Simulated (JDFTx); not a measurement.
The system is GeSe.

```
CELL_PARAMETERS angstrom
0.00000 2.80845 2.80845
2.80845 0.00000 2.80845
2.80845 2.80845 0.00000
ATOMIC_POSITIONS crystal
Se 0.50000 0.50000 0.50000
Ge 0.00000 0.00000 0.00000
```

Measurements of this composition are mostly on another form, of space group No. 62.

```yaml
Program: JDFTx 1.7.0 (patched build)
Task: single point
Functional: PBE
Potentials_or_basis: PseudoDojo-SR-PBE-0.5-standard
Cutoff: 1170 eV
Density_cutoff: 4680 eV
k_mesh: 8 × 8 × 8
Occupations: fermi-dirac, width 0.05 eV
Spin: no spin polarisation
```

On this cell: pressure 1.5 GPa; largest force zero by symmetry; band gap on the k mesh 0.14 eV, direct.

The same run follows on a disturbed copy (atoms moved at random, drawn with an rms of 0.05 Å):

```xyz
2
Lattice="0.0000 2.8085 2.8085 2.8085 0.0000 2.8085 2.8085 2.8085 0.0000" Properties=species:S:1:pos:R:3 pbc="T T T"
Se    2.7673    2.8476    2.7831
Ge    0.0222   -0.0677   -0.0254
```

What changes?

The energy moves by -3.7 meV/atom; pressure 1.8 GPa; largest force 0.083 eV/Å; band gap on the k mesh 0.17 eV, direct.

Forces in eV/Å, atoms in the order of the input:
```
Se  -0.040  0.073 -0.001
Ge   0.040 -0.073  0.000
```

Stress tensor (GPa, compression positive):
```
 1.72 -0.23  0.00
-0.23  1.93  0.00
 0.00  0.00  1.61
```

The energy falls, though the first cell shows no forces: that form is unstable against this distortion, unless noise or another electronic state is at work.

Caveats: the empty levels aren't tightly converged (some runs); forces may be off by hundredths of an eV/Å (some runs).

A k mesh can miss the band edges.

Of two timed runs behind this (PBE single point; inputs of 2 atoms), the shorter needed 1.7 min of wall time and the longer 17 min, on one thread of Arm Neoverse V2. Launch command: `jdftx -c 1 -i GeSe.in -o GeSe.out`. The hosts were shared with other jobs.
